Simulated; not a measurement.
# A run on Fe3Co that went wrong

The input below was meant for crystalline Fe3Co, with PBEsol, plane waves and PAW.

```yaml
crystal:
  lattice:
    - [4.023579445, 0.0, 0.0]
    - [0.0, 4.023579445, 0.0]
    - [0.0, 0.0, 2.82770517]
  atoms:
    - { symbol: Fe, position: [0.5, 0.5, 0.0], spin: 2.6 }
    - { symbol: Fe, position: [0.5, 0.0, 0.5], spin: 2.87 }
    - { symbol: Fe, position: [0.0, 0.5, 0.5], spin: 2.87 }
    - { symbol: Co, position: [0.0, 0.0, 0.0], spin: 1.99 }
basis:
  ecutwfc: 420
kpoints:
  mp_grid: { grid: [10, 10, 14] }
hamiltonian:
  xc: pbesol
scf:
  occupations: { method: gaussian, width: 0.1 }
  max_iter: 2
output:
  forces: true
  stress: true
  eigenvalues: true
  populations: true
magnetization:
  spin_polarized: true
```

Command:

```bash
dft run input.yaml --threads 1 --pin off --max-ram 2560MiB --backend cpu --events-out ev --progress --plain --runs-dir out
```

Output, shortened (HF is the Harris–Foulkes energy, dr2 the density residual in eV):

```text
Pseudopotential: Fe, paw, valence charge 16, recommended cutoff 420 eV (normal)
Pseudopotential: Co, paw, valence charge 17, recommended cutoff 420 eV (normal)
Crystal: 4 atoms, lattice volume = 45.778 Å³
Basis set: ecut = 420 eV, 913 PW (Γ), exchange–correlation on 54×54×40 points (8 copies of the dense FFT grid, shifted against one another)
Bands: 46, of which v1, the nominal top of the filled ones, is band 33 counted from 1 (32 counted from 0)
Symmetry: 16 space group operations
Space group: P4/mmm (ITA 123), of the structure as read, at distance tolerance 3.6e-5 Å
k-points: 168 of 1400
PAW frozen core: Fe, regenerated for the run's functional, and the local potential with it (the file was generated under x = pbe(κ = 0.804, μ = 0.2195), c = pbe(β = 0.0667))
PAW frozen core: Co, regenerated for the run's functional, and the local potential with it (the file was generated under x = pbe(κ = 0.804, μ = 0.2195), c = pbe(β = 0.0667))
Initial density: superposition of atomic densities
Starting moments: Σ|m| = 10.33 μB on 4 of 4 sites
SCF iter   1: HF=-18439.736746 eV  Δρ=8.32e-2 (↑7.29e-2 ↓8.32e-2) dr2=5.97e0  dr2_m=4.10e-1  M=8.996 μB ∫|m|=9.126 μB
spin=Collinear: Kerker preconditioning applied to the charge; magnetization (m = ρ↑ − ρ↓) channel mixes plain (no charge-response kernel on spin).
SCF iter   2: HF=-18437.679603 eV  Δρ=4.42e-2 (↑1.43e-2 ↓4.42e-2) dr2=6.64e-1  dr2_m=2.46e-1  M=9.349 μB ∫|m|=9.562 μB
Error: did not converge after 2 iterations: dr2 = 6.64e-1 (threshold 1.00e-7), under the density mixer `msr1`, which `scf.mixing.algorithm: auto` chose by the deck's other keys (type `scf.mixing.algorithm: msr1` to keep it); raise `scf.max_iter`, which need not help a stalled SCF …
```

Problem. Why did this happen?

Solution. The fault is too few SCF iterations allowed. The limit came before the density residual met its threshold. The cure is a higher or no limit.

The change to the input (which also takes the starting moments of the reference run):

```diff
 crystal:
   atoms:
-    - { symbol: Fe, position: [0.5, 0.5, 0.0], spin: 2.6 }
-    - { symbol: Fe, position: [0.5, 0.0, 0.5], spin: 2.87 }
-    - { symbol: Fe, position: [0.0, 0.5, 0.5], spin: 2.87 }
+    - { symbol: Fe, position: [0.5, 0.5, 0.0], spin: 2.49 }
+    - { symbol: Fe, position: [0.5, 0.0, 0.5], spin: 2.83 }
+    - { symbol: Fe, position: [0.0, 0.5, 0.5], spin: 2.83 }
 scf:
-  max_iter: 2
```

The mended run converges, with a pressure of -7.83 GPa, no gap, site moments (μB) Fe +2.37, Fe +2.61 (×2), Co +1.81.

Time of the mended run: 88 s on 1 thread of Arm Neoverse V1, with other jobs on the host, peak memory 0.81 GiB.